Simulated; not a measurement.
# CoGe (P2_13): equation of state

The task here is to estimate one member of a computed series from the others.

Program: an electronic-structure code. Level of theory: DFT PBE, scalar-relativistic, plane waves, PAW. These are calculated values, not measurements.

Spin polarisation is switched off on purpose; where the compound carries moments, volume, stiffness and gap are then not the real material's.

**The structure to begin with**

It takes space group P2_13 (No. 198, cubic). The conventional cell has a = 4.635 Å, b = 4.635 Å, c = 4.635 Å, α = 90.00°, β = 90.00°, γ = 90.00°. Co (site symmetry 3) has 7 Ge at 2.38 to 2.61 Å as nearest neighbours. Ge (site symmetry 3) has 7 Co at 2.38 to 2.61 Å as nearest neighbours.

Structure file:

```cif
data_structure
_symmetry_space_group_name_H-M 'P2_13'
_symmetry_Int_Tables_number 198
_cell_length_a 4.6352
_cell_length_b 4.6352
_cell_length_c 4.6352
_cell_angle_alpha 90.000
_cell_angle_beta 90.000
_cell_angle_gamma 90.000
_cell_volume 99.59
loop_
_atom_site_label
_atom_site_type_symbol
_atom_site_symmetry_multiplicity
_atom_site_Wyckoff_symbol
_atom_site_fract_x
_atom_site_fract_y
_atom_site_fract_z
_atom_site_occupancy
Co1 Co 4 a 0.13579 0.13579 0.13579 1
Ge1 Ge 4 a 0.83944 0.83944 0.83944 1
```

An earlier run at PBE left this cell at 12.448 Å³/atom and 0.03 GPa (8×8×8 mesh).

Volume factors to run: 0.980, 1.020, 0.960, 1.040.

The first run:

Input file input.yaml:

```yaml
crystal:
  lattice:
    - [4.6040807722, 0.0, 0.0]
    - [0.0, 4.6040807722, 0.0]
    - [0.0, 0.0, 4.6040807722]
  atoms:
    - { symbol: Co, position: [0.1357940525, 0.1357940525, 0.1357940525] }
    - { symbol: Co, position: [0.3642059475, 0.8642059475, 0.6357940525] }
    - { symbol: Co, position: [0.6357940525, 0.3642059475, 0.8642059475] }
    - { symbol: Co, position: [0.8642059475, 0.6357940525, 0.3642059475] }
    - { symbol: Ge, position: [0.839443823, 0.839443823, 0.839443823] }
    - { symbol: Ge, position: [0.660556177, 0.160556177, 0.339443823] }
    - { symbol: Ge, position: [0.339443823, 0.660556177, 0.160556177] }
    - { symbol: Ge, position: [0.160556177, 0.339443823, 0.660556177] }
basis:
  ecutwfc: 420
  ecutrho_ratio: 4
kpoints:
  mp_grid: { grid: [8, 8, 8] }
hamiltonian:
  xc: pbe
scf:
  occupations: { method: gaussian, width: 0.05 }
output:
  forces: true
  stress: true
  eigenvalues: true
relax:
  f_tol: 0.01
  max_steps: 40
```

Run with:

```bash
$ dft run input.yaml --threads 2 --pin off --max-ram 5120MiB --backend cpu --events-out ev --progress --plain --runs-dir out
```

Steps of the session up to this table: At 0.980 of the relaxed volume; Scaling the volume by 1.020; Scaling the volume by 0.960; Volume × 1.040.

One of the session's tables, all rows but one given; the rest of the session is left out.

It belongs to the step «Energy and pressure against volume». 

| volume (Å³/atom) | energy (meV/atom) | pressure (GPa) |
| --- | --- | --- |
| 11.950 | 10.69 | 7.18 |
| 12.199 | 2.57 | 3.35 |
| 12.448 | 0.00 | 0.03 |
| 12.697 | ? | ? |
| 12.946 | 8.52 | -5.22 |

**Question.** Estimate the row for volume (Å³/atom) = 12.697.

Worked estimate for «energy (meV/atom)». A straight line through the neighbours (12.448, 0.00) and (12.946, 8.52) gives 0.00 + (8.52 − 0.00) × (12.697 − 12.448) / (12.946 − 12.448) = 4.26; a parabola fitted to 3 rows on both sides gives 1.98.

The run gave: energy (meV/atom): 2.22; pressure (GPa): -2.81. In «energy (meV/atom)» the line misses by +2.04 and the parabola by -0.24.

To keep in mind: Warnings in the runs' records: stress scf threshold loose.

Run times: 5 of the runs behind this (inputs of 8 atoms) took 96 s to 5.2 min of wall time each (median 2.7 min), on 2 threads of Arm Neoverse N1. The hosts were shared, so the times are rough. The program was a development build.
